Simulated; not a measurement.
## NbH₂: strain energy, fitted

NbH₂, Fm-3m, a = 4.560 Å. The structure is a COD entry; whether it is the stable form wasn't checked. The program: PBE, PAW, 420 eV, Γ-centred 12×12×8 mesh on 6 atoms, Gaussian smearing 0.10 eV; no spin polarisation. Series: equal strain along all axes, cell held, atoms fixed by symmetry; x is the strain in per cent. y is the free energy over the unstrained cell, V0 = 7.901 Å³/atom.

```
x (%) y (meV/atom)
 -4.5         92.57
 -3.0         39.23
 -1.5          9.36
  0.0          0.00
  1.5          8.50
  3.0         32.53
  4.5             ?
```

Problem. Fit y = c2 x² + c3 x³ to the other rows, turn c2 into a modulus, and predict the missing energy.

Solution. Least squares on the rows shown. y = 3.9928 x² − 0.12789 x³. In eV per unit strain² c2 is 39.93; the stiffness is B for this strain (E = 9/2 B V0 ε², shape held): 2 × 39.93 × 160.2 / (9 × 7.901) = 180 GPa. At x = 4.5 the fit asked for gives 69.20 meV/atom. The run gave 70.02 meV/atom, so the fit is 0.82 meV/atom too low, 0.89 % of the span of the series, against an rms of 0.09 meV/atom on the fitted rows. The row lies outside the fitted range. With a term in x⁴ added, a fit to the same known rows predicts 69.95 meV/atom, so most of the miss is curvature that the known rows already hold.

Time and hardware: 7 of the runs behind this (PBE single point; inputs of 6 atoms) needed 5.7 to 11 s of wall time each (median 6.2 s), on one thread (processor not recorded). Launch command of the longest: `dft run input.yaml --threads 1 --pin off --max-ram 1331MiB --backend cpu --events-out ev --progress --plain --runs-dir out`. The program was a development build.
